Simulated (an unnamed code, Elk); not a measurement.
# Band structure of Ti

```xyz
2
Lattice="2.9500 0.0000 0.0000 -1.4750 2.5548 0.0000 0.0000 0.0000 4.6860" Properties=species:S:1:pos:R:3 pbc="T T T"
Ti    0.0000    1.7032    1.1715
Ti    1.4750    0.8516    3.5145
```

Atoms are numbered in the order listed.

The cell is COD entry 9008517, as deposited and not checked against the literature; nothing was relaxed.

These are results of DFT, PBE, all-electron APW+lo, Dirac cores, scalar-relativistic bands with second-variational spin-orbit coupling in Elk 11.2.3 with local patches, not measurements.

Numerical set-up: a Γ-centred 13×13×7 k mesh, Fermi–Dirac smearing of 0.0816 eV, R·Kmax = 8 on the mean sphere radius, lmax = 10, no spin polarisation; the unnamed code's LAPW agrees with Elk's plain run of this crystal in finding no gap (where the two part, Elk's levels and gaps are left out); second-variational spin–orbit splittings of p shells run somewhat low.

Points in fractions of the reciprocal vectors of this cell: Γ (0, 0, 0), M (0.5, 0, 0), K (0.333, 0.333, 0), A (0, 0, 0.5), L (0.5, 0, 0.5), H (0.333, 0.333, 0.5). The path joins them by straight lines in the order Γ–M–K–Γ–A–L–H–A–L; legs that retrace an earlier one aren't tabulated. Energies are in eV from the Fermi level.

Task: List the levels at H between -20 and 10 eV.

Result: -1.21 (×2), -1.20 (×2), -1.04 (×2), -1.04 (×2), -0.22 (×2), -0.21 (×2), 1.65 (×2), 1.68 (×2), 3.12 (×2), 3.12 (×2), 6.64 (×2), 6.65 (×2), 8.12 (×2), 8.13 (×2), 9.38 (×2), 9.39 (×2).

Task: List the levels at L between -20 and 10 eV.

Result: -2.49 (×4), -0.79 (×4), 1.29 (×4), 1.73 (×4), 3.44 (×4), 3.74 (×4), 8.37 (×4).

Task: List the levels at Γ between -20 and 10 eV.

Result: -6.14 (×2), -2.64 (×2), 0.70 (×2), 0.77 (×2), 0.81 (×2), 0.87 (×2), 1.25 (×2), 1.29 (×2), 1.63 (×2), 1.65 (×2), 3.11 (×2), 3.13 (×2), 8.11 (×2).

Task: What is the band gap?

Result: none: bands cross the Fermi level, a metal.

Wall-clock times with 2 atoms in the input: unnamed code, 16 s, on one thread of Intel Xeon 6975P-C (Granite Rapids), where recorded. The unnamed code was a development build.
